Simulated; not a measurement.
## One run on TlCrSe₂ (R3m): free moments from the typed start

The calculation used an electronic-structure code, DFT, LDA, PAW with the program's default frozen-core files, scalar-relativistic.

Command: `dft run input.yaml --threads 2 --pin off --max-ram 6144MiB --backend cpu --events-out ev --progress --plain --runs-dir out`

```yaml
crystal:
  lattice:
    - [1.6602258844, 0.9585318613, 9.5372227371]
    - [-1.6602258844, 0.9585318613, 9.5372227371]
    - [0.0, -1.9170637226, 9.5372227371]
  atoms:
    - { symbol: Cr, position: [0.003901, 0.003901, 0.003901], spin: 3.0 }
    - { symbol: Tl, position: [0.837329, 0.837329, 0.837329] }
    - { symbol: Se, position: [0.617193, 0.617193, 0.617193] }
    - { symbol: Se, position: [0.723577, 0.723577, 0.723577] }
magnetization:
  spin_polarized: true
kpoints:
  mp_grid: { grid: [10, 10, 10] }
scf:
  occupations: { method: fermi_dirac, width: 0.05 }
  lower_state_search: "off"
hamiltonian:
  xc: lda
  pseudopotentials: { kind: paw }
output:
  forces: true
  stress: true
  eigenvalues: true
  write_density: true
  write_potential: true
  elf: true
  volumetric_format: npy
```

Log:

```
basis.fft_grid_basis auto: the FFT boxes are laid along the combinations [[1, -1, 0], [0, 1, 0], [0, -1, 1]] of the cell's own vectors, 3.320, 9.728 and 3.320 Å long. The dense box has 24×72×24 points. Along the cell's own vectors, as sized, it would have 72×72×72, 9.00 times as many. Of the 6 symmetry operations that the crystal satisfies within crystal.symmetry.tolerance (time reversal apart; of …
Engine: dft
Pseudopotentials: kind: paw
Pseudopotential: Cr, paw, valence charge 14, recommended cutoff 420 eV (normal), Cr.paw
Pseudopotential: Tl, paw, valence charge 13, recommended cutoff 420 eV (normal), Tl.paw
Pseudopotential: Se, paw, valence charge 16, recommended cutoff 420 eV (normal), Se.paw
Functional definition: SPW92
  exchange = slater_x
  correlation = pw_c
Crystal: 4 atoms, lattice volume = 91.064 Å³
Basis set: ecut = 420 eV, 1801 PW (Γ), FFT grids on a1−a2, a2, −a2+a3
Bands: 38, of which v1, the nominal top of the filled ones, is band 30 counted from 1 (29 counted from 0)
Symmetry: 6 space group operations
Space group: R3m (ITA 160), of the structure as read, at distance tolerance 4.5e-5 Å
Magnetic group: BNS 160.65 (UNI 1295), of the structure as read, at distance tolerance 4.5e-5 Å
k-points: 116 of 1000 (time reversal used)
Non-local potential: Cr, projectors of the file, l = 0: 3, l = 1: 2, l = 2: 3, l = 3: 1
Non-local potential: Tl, projectors of the file, l = 0: 2, l = 1: 2, l = 2: 2, l = 3: 1
Non-local potential: Se, projectors of the file, l = 0: 2, l = 1: 2, l = 2: 3, l = 3: 1
PAW form: soft (Blöchl's): semilocal exchange-correlation on the pseudo side does not see the compensation charge
PAW frozen core: Cr, regenerated for the run's functional, and the local potential with it (the file was generated under x = pbe(κ = 0.804, μ = 0.2195149727645171), c = pbe(β = 0.06672455060314922))
PAW frozen core: Tl, regenerated for the run's functional, and the local potential with it (the file was generated under x = pbe(κ = 0.804, μ = 0.2195149727645171), c = pbe(β = 0.06672455060314922))
PAW frozen core: Se, regenerated for the run's functional, and the local potential with it (the file was generated under x = pbe(κ = 0.804, μ = 0.2195149727645171), c = pbe(β = 0.06672455060314922))
PAW one-centre angular grid: Cr, 590 points (default); XC on 64 Gauss nodes
PAW one-centre angular grid: Tl, 590 points (default); XC on 64 Gauss nodes
PAW one-centre angular grid: Se, 590 points (default); XC on 64 Gauss nodes
Initial density: superposition of atomic densities (chi_scale 0.1, normalization cell, long waves 24 % of neutral atoms (reshape's long-wave potential 1.24 eV rms, cloud 2.65 Å wide))
Starting moments: Σ|m| = 3 μB on 1 of 4 sites
Initial wavefunctions: pseudopotential atomic-orbital guess
Functional: x = slater, c = lda
SCF iter   1: F=—  HF=-25241.031537 eV  |F-HF|=—  |Δ(HF+E_count)|=         —  Δρ=7.29e-2 (↑7.29e-2 ↓2.82e-2)  dr2=3.74e1  dr2_m=1.07e0  M=1.205 μB ∫|m|=2.015 μB  β_m=0.30  ethr=3.10e-3  ⟨swp⟩=6.4  Hψ=32579  notcnv=0
preconditioner: auto → Kerker (q_TF=auto, 2.538 Å⁻¹)  [metal: Δε(μ)=0.012 eV  Ē_g=11.684 eV  σ=0.050 eV  W_gap=0.06  n_scr=30 (ndim 8)  ℏωp=21.7 eV  f_vac=0.014  D(μ)=2.36/eV (n_scr^D=6)]
[...]
SCF iter  23: F=—  HF=-25237.450505 eV  |F-HF|=—  |Δ(HF+E_count)|=   2.06e-9  Δρ=7.02e-6 (↑5.67e-6 ↓7.02e-6)  dr2=3.18e-7  dr2_m=4.71e-10  M=-0.331 μB ∫|m|=0.493 μB  β_m=0.96  ethr=1.69e-10  ⟨swp⟩=13.3  Hψ=56467  notcnv=0
SCF iter  24: F=—  HF=-25237.450505 eV  |F-HF|=—  |Δ(HF+E_count)|=   1.40e-8  Δρ=5.28e-6 (↑2.32e-6 ↓5.28e-6)  dr2=1.12e-7  dr2_m=2.02e-9  M=-0.331 μB ∫|m|=0.493 μB  β_m=0.87  ethr=2.56e-10  ⟨swp⟩=1.0  Hψ=8421  notcnv=0
[...]
E sigma→0 (E₀):  -25237.438245 eV
Entropy (-TS):   -0.024520 eV (-6.130 meV/atom)
Fermi energy:    10.244867 eV
--- Per-component energies (eV) ---
  E_band       = -995.544183
  E_kinetic    = 914.546112
  E_local      = -9784.268293  (includes V_loc(G=0)·N_el)
  E_nonlocal   = -771.863156
  E_hartree    = 4626.449417
  E_xc         = -574.459290
  E_vxc        = -517.485443  (∫ρ·V_xc dr)
  E_paw        = -14663.671035  (= ΣΔE_a)
  E_vpaw       = -89.373431  (= ΣTr[D̂ρ^β])
  E_aug_tail   = -0.000768  (compensation charges beyond the density's cutoff)
  E_ewald      = -4988.817259
  E_core_change = 4.658288  (= ΣΔE_core)
  E_smearing   = -0.024520  (= −TS)
  E_closure    = 0.000000  (closes the sum)
  Σ components = -25237.450505   (vs F -25237.450505, Δ=0.00e0)
--- Forces (eV/Å), atoms counted from 1 ---
  atom   1  Cr     0.00000000    -0.00000000     0.03028566
  atom   2  Tl    -0.00000000    -0.00000000    -0.05019151
  atom   3  Se     0.00000000     0.00000000     0.50537699
  atom   4  Se     0.00000000     0.00000000    -0.48550282
  max |Σ_I F_I| component: 3.17e-5 eV/Å
--- Stress (GPa, compression-positive) ---
       -6.282440       0.000000       0.000000
        0.000000      -6.282440      -0.000000
        0.000000      -0.000000      -6.139610
  P = ⅓ Tr σ = -6.2348 GPa (-62.348 kbar)
--- Band table (eV; the first three rows and the last of 232) ---
  k-point 0 ↑: bands = ["-61.0331", "-38.2268", "-38.2268", "-38.2067", "-38.2067", "-38.1985", "-38.1644", "-38.1644", "-38.1387", "-38.1387", "-38.1281", "-32.7728", "-32.7728", "-32.6681", "-5.0485", "-3.8872", "-1.6433", "-1.3991", "-1.3991", "-1.0546", "-1.0546", "1.4346", "4.5859", "6.8235", "7.7250", "7.7250", "8.5707", "8.5707", "9.9097", "11.9849", "11.9849", "12.0515", "12.1656", "12.165 …
  k-point 1 ↑: bands = ["-61.0326", "-38.2268", "-38.2264", "-38.2068", "-38.2067", "-38.1984", "-38.1644", "-38.1640", "-38.1388", "-38.1388", "-38.1280", "-32.7783", "-32.7741", "-32.6668", "-4.9259", "-3.7926", "-1.5947", "-1.4115", "-1.3450", "-1.0933", "-1.0626", "1.6093", "4.7066", "6.8744", "7.3564", "7.7863", "8.4019", "8.4030", "9.8158", "11.3524", "11.7054", "11.9435", "12.0779", "12.413 …
  k-point 2 ↑: bands = ["-61.0315", "-38.2267", "-38.2254", "-38.2071", "-38.2068", "-38.1979", "-38.1644", "-38.1630", "-38.1392", "-38.1389", "-38.1275", "-32.7927", "-32.7773", "-32.6635", "-4.5800", "-3.5266", "-1.5654", "-1.3592", "-1.1997", "-1.1915", "-1.0833", "2.1558", "5.0386", "6.3962", "6.8028", "7.9442", "7.9545", "8.0258", "9.4984", "10.7979", "11.1903", "11.4524", "12.2607", "12.948 …
  k-point 115 ↓: bands = ["-61.4310", "-38.2209", "-38.2209", "-38.2013", "-38.2013", "-38.1931", "-38.1583", "-38.1583", "-38.1330", "-38.1330", "-38.1223", "-33.1255", "-33.1255", "-33.1210", "-5.0264", "-3.8881", "-1.6403", "-1.4007", "-1.4007", "-1.0559", "-1.0559", "1.6256", "3.8566", "7.5598", "7.5598", "8.3534", "8.4090", "8.4090", "8.8551", "11.1587", "11.9214", "11.9214", "12.0535", "12.0 …
```

Site moments (μB): Cr1 -0.37, Tl2 0.00, Se3 0.03, Se4 0.02. Cell moment -0.33 μB.

The magnetic group in the log treats spin as a scalar label, without spin–orbit coupling.

The PAW files were made with PBE; the program remakes their cores once for the run's functional and then keeps them frozen. The runs typed with the search for lower states off end where their start leads. Spin–orbit coupling is left out although heavy atoms are present. These are results for the start and cell typed. The real compound can order otherwise, in a larger cell, or not at all, since semilocal functionals at zero temperature often overstate magnetism.

It took 72 s on 2 threads of AMD EPYC 7R43 64-Core Processor (Zen 3), on a shared host, peak memory 0.78 GiB.
